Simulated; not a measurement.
Runs of the program on TiSi. Symmetry: Amm2, No. 38, orthorhombic system. Conventional cell: a = 3.799 Å, b = 3.613 Å, c = 4.279 Å, α = 90.00°, β = 90.00°, γ = 90.00°. Ti (site symmetry mm2) is surrounded by 8 Si at 2.62 to 2.90 Å and 4 Ti at 2.80 Å. Si (site symmetry mm2) has 8 Ti at 2.62 to 2.90 Å and 4 Si at 2.80 Å as nearest neighbours. The cell comes from a database or a generator and needn't be the stable form of this composition.

```csv
level,cutoff (eV),gap on the mesh (eV),pressure (GPa),relaxed volume (Å³/atom)
revPBE,420,none,0.0,14.86
RPBE,420,none,0.0,14.95
LDA,420,none,0.0,(a)
BLYP,420,none,0.0,15.47
PBEsol,420,none,0.0,(b)
r2SCAN,500,none,0.0,14.40
```

Alike in all rows: task relaxation of cell and atoms; potentials or basis built-in PAW; no spin polarisation; cell relaxed; k mesh 7 × 10 × 10; smearing fermi-dirac 0.05 eV.

Problem. Estimate the missing entries.

Solution. (a) 13.75; (b) 14.13.

Caveats: the plane-wave basis is chosen anew once the cell has moved, so the energies of steps on either side of that aren't comparable; the PAW data sets come from PBE, with cores solved anew for the run's functional, which leaves a small shift of forces and pressure.

A gap of «none» marks a metal or a gap under the smearing width.

Runs at the PBE level aren't shown here.

Wall times with 2 atoms in the input: PBEsol cell relaxation, 7.8 s; RPBE cell relaxation, 7.8 s; revPBE cell relaxation, 7.8 s; LDA cell relaxation, 9 s; BLYP cell relaxation, 9.4 s; r2SCAN cell relaxation, 16 s. They ran on 2 threads of Intel Xeon 6975P-C (Granite Rapids). This isn't a like-for-like benchmark. The hosts were shared, so the times are rough. The program was a development build.
